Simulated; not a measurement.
Runs of the program on MnS. Symmetry: F-43m, No. 216, cubic system. Conventional cell: a = 4.947 Å, b = 4.947 Å, c = 4.947 Å, α = 90.00°, β = 90.00°, γ = 90.00°. Mn (site symmetry -43m) has 4 S at 2.14 Å as nearest neighbours. S (site symmetry -43m) is surrounded by 4 Mn at 2.14 Å. The cell is a database's computed one.

```csv
task,level,U,cell,cutoff (eV),smearing,gap on the mesh (eV),pressure (GPa),moment (μB),relaxed volume (Å³/atom)
single point,PBEsol+D4+U,Mn d U = 4.5 eV,as given,344,fermi-dirac 0.1 eV,none,49.7,4.60,-
single point,PBE,-,as given,344,gaussian 0.02 eV,none,2.9,0.22,-
single point,PBE,-,as given,344,gaussian 0.05 eV,none,2.9,0.24,-
relaxation of cell and atoms,PBE+D3(BJ),-,relaxed,-,fermi-dirac 0.05 eV,-,0.0,0.21,14.89
relaxation of cell and atoms,PBE,-,relaxed,-,fermi-dirac 0.05 eV,-,0.0,0.24,(a)
```

Alike in all rows: potentials or basis all-electron LAPW, scalar-relativistic; spin collinear, ferromagnetic start; k mesh 9 × 9 × 9; basis error allowed 0.001 eV/atom.

**Question.** Fill in the values left out.

**Answer.** (a) 15.45.

Caveats: the moment fell far below its start of 4 μB, so a state of higher moment may lie lower in energy (some runs); the starting moments weren't kept (some runs); semilocal functionals often make such compounds metallic where correlation or magnetic order opens a gap, which also shifts bond lengths (some runs); the magnetic state may not be the lowest (some runs); the pressure on the cell as given is tens of GPa (some runs); U is the effective U less J, on atomic orbitals that reach past the spheres (some runs); a cell with one magnetic atom can't hold antiferromagnetic order, which such compounds often take (some runs).

A gap of «none» marks a metal or a gap under the smearing width.

Wall-clock times with 2 atoms in the input: PBEsol+D4+U single point, 17 s; PBE single point (2 runs), 21 to 29 s each; PBE cell relaxation, 42 s; PBE+D3(BJ) cell relaxation, 42 s. They ran on 2 threads of Arm Neoverse V2. Launch command: `dft run input.yaml --threads 2 --pin off --max-ram 6144MiB --backend cpu --events-out ev --progress --plain --runs-dir out`. Each time covers all that its run computed. The hosts were shared, and the program was a development build.
